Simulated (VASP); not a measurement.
# MgO (Fm-3m) in VASP: notebook, part 2 of 2

VASP 6.6.1.

## Step 4: Single point, LDA

The input, INCAR:

```
PREC = Accurate
ENCUT = 600
EDIFF = 1E-7
ISMEAR = 0
SIGMA = 0.05
LREAL = False
LASPH = True
NELM = 100
ALGO = Normal
ISIF = 2
LWAVE = False
LCHARG = False
GGA = CA
NBANDS = 11
ADDGRID = False
```

The input, KPOINTS:

```
regular mesh
0
Gamma
  2 2 2
```

The input, POSCAR:

```
MgO
1.0
    0.0000000000      2.0970013927      2.0970013927
    2.0970013927      0.0000000000      2.0970013927
    2.0970013927      2.0970013927      0.0000000000
Mg O
1 1
Direct
    0.0000000000      0.0000000000      0.0000000000
    0.5000000000      0.5000000000      0.5000000000
```

Potentials or basis: VASP PAW LDA potentials, release 64 (Mg, O).

The run is started by

```console
$ cat potpaw_LDA.64/Mg/POTCAR potpaw_LDA.64/O/POTCAR > POTCAR
$ mpirun -np 1 vasp_std > vasp.out
```

OUTCAR:

```text
PREC = Accurate
   ENCUT = 600
   EDIFF = 1E-7
   ISMEAR = 0
   LREAL = False
   LASPH = True
   NELM = 100
   ISIF = 2
   GGA = CA

 Found      3 irreducible k-points:

 Following reciprocal coordinates:
            Coordinates               Weight
  0.000000  0.000000  0.000000      1.000000
  0.500000  0.000000  0.000000      4.000000
  0.500000  0.500000  0.000000      3.000000
   k-points           NKPTS =      3   k-points in BZ     NKDIM =      3   number of bands    NBANDS=     11
   number of dos      NEDOS =    301   number of ions     NIONS =      2
[... 116 lines left out ...]

  FORCE on cell =-STRESS in cart. coord.  units (eV):
  Direction    XX          YY          ZZ          XY          YZ          ZX
  --------------------------------------------------------------------------------------
  -------------------------------------------------------------------------------------
  Total       -0.1411778     -0.1411778     -0.1411778      0.0000000      0.0000000      0.0000000
  in kB      -12.2645265    -12.2645265    -12.2645265      0.0000000      0.0000000      0.0000000
  external PRESSURE =     -12.2645265 kB  Pullay stress =       0.0000000 kB

 VOLUME and BASIS-vectors are now :
 -----------------------------------------------------------------------------
  energy-cutoff  :      600.00
  volume of cell :       18.44
      direct lattice vectors                 reciprocal lattice vectors
     0.000000000  2.097001393  2.097001393    -0.238435702  0.238435702  0.238435702
     2.097001393  0.000000000  2.097001393     0.238435702 -0.238435702  0.238435702
     2.097001393  2.097001393  0.000000000     0.238435702  0.238435702 -0.238435702

 POSITION                                       TOTAL-FORCE (eV/Angst)
 -----------------------------------------------------------------------------------
      0.00000      0.00000      0.00000        -0.000000     -0.000000     -0.000000
      2.09700      2.09700      2.09700         0.000000      0.000000      0.000000
 -----------------------------------------------------------------------------------
    total drift:                               -0.000000     -0.000000      0.000000

  FREE ENERGIE OF THE ION-ELECTRON SYSTEM (eV)
  ---------------------------------------------------
  free  energy   TOTEN  =       -12.5268540349 eV

  energy  without entropy=      -12.5268540349  energy(sigma->0) =      -12.52685403
```

It took 2.1 s on 1 thread of AMD EPYC 9R45 (Zen 5), shared host; peak memory 0.09 GiB.

The run converged, but some of its settings lie outside the range that counts as converged, so its numbers aren't taken as properties of the crystal.

Results:

```yaml
Free_energy: -12.5269 eV
Pressure: -1.2 GPa
Band_gap_on_the_k_mesh: 4.47 eV, direct
```

Caveat: the k mesh is coarse (spacing up to 1.30 Å⁻¹), so the values aren't converged.

## Step 5: Single point, LDA

INCAR is that of step 4.

KPOINTS is that of step 4.

The input, POSCAR:

```
MgO
1.0
    0.0000000000      2.0970013927      2.0970013927
    2.0970013927      0.0000000000      2.0970013927
    2.0970013927      2.0970013927      0.0000000000
Mg O
1 1
Direct
   -0.0111690000     -0.0083340000      0.0019910000
    0.5083620000      0.4891820000      0.5308490000
```

The run is started by

```console
$ cat potpaw_LDA.64/Mg/POTCAR potpaw_LDA.64/O/POTCAR > POTCAR
$ mpirun -np 1 vasp_std > vasp.out
```

It took 2.8 s on 1 thread of AMD EPYC 9R45 (Zen 5), shared host; peak memory 0.09 GiB.

The run converged, but some of its settings lie outside the range that counts as converged, so its numbers aren't taken as properties of the crystal.

What came out:

| Quantity | Value |
| --- | --- |
| Free energy | -12.4935 eV |
| Pressure | 0.2 GPa |
| Largest force | 0.564 eV/Å |
| Band gap on the k mesh | 4.46 eV, direct |

Caveat: the k mesh is coarse (spacing up to 1.30 Å⁻¹), so the values aren't converged.

## Step 6: Single point, LDA

Changes to INCAR since step 5:

```diff
@@ -1,3 +1,3 @@
 PREC = Accurate
-ENCUT = 600
+ENCUT = 300
 EDIFF = 1E-7
```

The input, KPOINTS:

```
regular mesh
0
Gamma
  3 3 3
```

The input, POSCAR:

```
MgO
1.0
    0.0000000000      2.0970013927      2.0970013927
    2.0970013927      0.0000000000      2.0970013927
    2.0970013927      2.0970013927      0.0000000000
Mg O
1 1
Direct
    0.0000000000      0.0000000000      0.0000000000
    0.5000000000      0.5000000000      0.5000000000
```

Potentials or basis: VASP PAW LDA potentials, release 64 (Mg, O).

The run is started by

```console
$ cat potpaw_LDA.64/Mg/POTCAR potpaw_LDA.64/O/POTCAR > POTCAR
$ mpirun -np 1 vasp_std > vasp.out
```

OUTCAR:

```text
PREC = Accurate
   ENCUT = 300
   EDIFF = 1E-7
   ISMEAR = 0
   LREAL = False
   LASPH = True
   NELM = 100
   ISIF = 2
   GGA = CA

 Found      4 irreducible k-points:

 Following reciprocal coordinates:
            Coordinates               Weight
  0.000000  0.000000  0.000000      1.000000
  0.333333  0.000000  0.000000      8.000000
  0.333333  0.333333  0.000000      6.000000
 -0.333333  0.333333  0.000000     12.000000
   k-points           NKPTS =      4   k-points in BZ     NKDIM =      4   number of bands    NBANDS=     11
   number of dos      NEDOS =    301   number of ions     NIONS =      2
   total plane-waves  NPLWV =   5832
   dimension x,y,z NGX =    18 NGY =   18 NGZ =   18
   dimension x,y,z NGXF=    36 NGYF=   36 NGZF=   36
   ions per type =               1   1
   NGX,Y,Z   is equivalent  to a cutoff of  10.09, 10.09, 10.09 a.u.
   NGXF,Y,Z  is equivalent  to a cutoff of  20.18, 20.18, 20.18 a.u.
 SYSTEM =  unknown system
   PREC   = accura    normal or accurate (medium, high low for compatibility)
   ISTART =      0    job   : 0-new  1-cont  2-samecut
   ICHARG =      2    charge: 1-file 2-atom 10-const
   ISPIN  =      1    spin polarized calculation?
   LNONCOLLINEAR =      F non collinear calculations
   LSORBIT =      F    spin-orbit coupling
   LASPH  =      T    aspherical Exc in radial PAW
[... 66 lines left out ...]
      6      18.5959      0.00000
      7      18.5959      0.00000
      8      18.5959      0.00000
      9      22.6566      0.00000
     10      24.3406      0.00000
     11      24.3406      0.00000
[... 29 lines left out ...]
 k-point     4 :      -0.3333    0.3333    0.0000
  band No.  band energies     occupation
      1     -12.5381      2.00000
      2      -0.3502      2.00000
      3      -0.1847      2.00000
      4       1.9639      2.00000
      5      13.2141      0.00000
      6      15.2341      0.00000
      7      15.4526      0.00000
      8      20.6691      0.00000
      9      21.6935      0.00000
     10      26.0560      0.00000
     11      30.4013      0.00000

------------------------ aborting loop because EDIFF is reached ----------------------------------------

  FORCE on cell =-STRESS in cart. coord.  units (eV):
  Direction    XX          YY          ZZ          XY          YZ          ZX
  --------------------------------------------------------------------------------------
  -------------------------------------------------------------------------------------
  Total       -4.9164461     -4.9164461     -4.9164461     -0.0000000     -0.0000000      0.0000000
  in kB     -427.1060418   -427.1060418   -427.1060418     -0.0000000     -0.0000000      0.0000000
  external PRESSURE =    -427.1060418 kB  Pullay stress =       0.0000000 kB

 VOLUME and BASIS-vectors are now :
 -----------------------------------------------------------------------------
  energy-cutoff  :      300.00
  volume of cell :       18.44
      direct lattice vectors                 reciprocal lattice vectors
     0.000000000  2.097001393  2.097001393    -0.238435702  0.238435702  0.238435702
     2.097001393  0.000000000  2.097001393     0.238435702 -0.238435702  0.238435702
     2.097001393  2.097001393  0.000000000     0.238435702  0.238435702 -0.238435702

 POSITION                                       TOTAL-FORCE (eV/Angst)
 -----------------------------------------------------------------------------------
      0.00000      0.00000      0.00000         0.000000     -0.000000      0.000000
      2.09700      2.09700      2.09700        -0.000000      0.000000     -0.000000
 -----------------------------------------------------------------------------------
    total drift:                               -0.000000     -0.000000     -0.000000

  FREE ENERGIE OF THE ION-ELECTRON SYSTEM (eV)
  ---------------------------------------------------
  free  energy   TOTEN  =       -13.5754465041 eV

  energy  without entropy=      -13.5754465041  energy(sigma->0) =      -13.57544650
```

Wall time 1.8 s (1 thread of AMD EPYC 9R45 (Zen 5), shared host); peak memory 0.07 GiB.

The run converged, but a check on its numbers failed (symmetry, net force, bounds or a known fault of this set-up), so they aren't taken as properties of the crystal.

Caveat: the k mesh is coarse (spacing up to 0.86 Å⁻¹), so the values aren't converged; the cutoff lies under the usual one of these potentials, so the numbers hold a large basis-set error; the pressure on the cell as given is tens of GPa.
